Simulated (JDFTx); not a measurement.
# CrB2 under changes of volume

One of the cells (7.817 Å³/atom); the others are scaled copies at fixed shape and fractional positions:

```
Cr B
1.0
     2.97000    0.00000    0.00000
    -1.48500    2.57210    0.00000
     0.00000    0.00000    3.07000
Cr B
1 2
Direct
  0.00000 0.00000 0.00000
  0.66667 0.33333 0.50000
  0.33333 0.66667 0.50000
```

- Program: JDFTx 1.7.0 (patched build)
- Functional: PBEsol
- Potentials or basis: PseudoDojo-SR-PBEsol-0.4.1-standard with smoothed tails
- Cutoff: 1279 eV
- Density cutoff: 10231 eV
- k mesh: 10 × 10 × 9
- Occupations: fermi-dirac, width 0.05 eV
- Spin: collinear spin, ferromagnetic start
- Starting moments: [3.0, 0.0, 0.0] μB

```tsv
volume (Å³/atom)	energy over the lowest point (meV/atom)	pressure (GPa)	moment (μB per cell)
7.348	3.44	6.4	1.02
7.505	0.00	0.6	1.14
7.661	2.04	-4.8	1.24
7.817	9.09	-9.6	1.33
7.974	?	?	?
8.130	35.64	-16.6	1.62
8.286	53.58	-20.0	1.70
```

Question: What does the run at 7.974 Å³/atom give?

Answer: Energy over the lowest point 20.82 meV/atom; pressure -13.7 GPa; moment 1.43 μB per cell.

Worked out: A Birch-Murnaghan fit of order 3 (a polynomial in V^(-2/3)) to the other rows has its minimum at 7.52 Å³/atom with B0 = V·E''(V) = 278 GPa and B' = 6.1 at fixed shape and positions, which overstates the stiffness. It gives 20.57 meV/atom at 7.974 Å³/atom, against the run's 20.82, and -dE/dV = -13.6 GPa, against -13.7. A parabola through the other rows of the moment, of slope 0.761 μB per Å³/atom there, gives 1.47 μB, against the run's 1.43.

Energies are extrapolated to zero smearing.

Caveats: a cell with one magnetic atom can't hold antiferromagnetic order, which such compounds often take.

Run times: 7 timed runs behind this (PBEsol equation of state; inputs of 3 atoms) needed 2.3 to 2.5 min of wall time each (median 2.4 min), on one thread of Intel Xeon 6975P-C (Granite Rapids). Launch command: `jdftx -c 1 -i CrB2.in -o CrB2.out`. The hosts were shared with other jobs.
